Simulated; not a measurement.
A relaxed cell of In₂GaAs₃ is given with its symmetry left out. It was relaxed at this level from a Materials Project cell.

All numbers below come from an electronic-structure code, DFT PBE, scalar-relativistic, plane waves, PAW. Cutoff 420 eV, Γ-centred mesh, Gaussian smearing, no spin polarisation.

```
CELL_PARAMETERS angstrom
-2.13164 2.13164 9.10192
2.13164 -2.13164 9.10192
2.13164 2.13164 -9.10192
ATOMIC_POSITIONS crystal
In 0.33711 0.33711 0.00000
In 0.66289 0.66289 0.00000
Ga 0.00000 0.00000 0.00000
As 0.25000 0.75000 0.50000
As 0.57519 0.07519 0.50000
As 0.92481 0.42481 0.50000
```

Formation energies are uncorrected and refer to the elements' standard structures at the same level.

(1) What space group does it have?

(2) How far does it lie from the elements in energy?

(3) Is it a metal?

## Answers

(1) I-4m2 (No. 119), with In and Ga ordered on zinc blende sites. Conventional cell: a = 4.263 Å, c = 18.204 Å. In has 4 As at 2.66 Å; around Ga lie 4 As at 2.53 Å; As on a site of symmetry -4m2 has 4 In at 2.66 Å; around As on a site of symmetry 2mm lie 2 Ga at 2.53 Å and 2 In at 2.66 Å.

(2) −0.26 eV/atom. It lies below the elements, which doesn't yet make it stable against other compounds or structures.

(3) There is no gap on the 12×12×12 mesh, but valence and conduction bands meet within 0.015 eV, so at this level it has a zero gap rather than a metal's Fermi surface.

The last run used a 12×12×12 mesh for its 6-atom cell and Gaussian smearing of 0.10 eV. The zero gap may come from the functional, which often closes small gaps. The reference form of As is held partly by dispersion forces, which this level lacks. Symmetry constrained the relaxation, so the result can be a saddle point.

Wall time of the runs with 6 atoms in the input, where recorded: PBE single point, 10 s; PBE cell relaxation, 4.2 min. They ran on one thread of Intel Xeon 6975P-C (Granite Rapids). Launch command: `dft run input.yaml --threads 1 --pin off --max-ram 2560MiB --backend cpu --events-out ev --progress --plain --runs-dir out`. Each time covers all that its run computed. The hosts were shared with other jobs. The program was a development build.
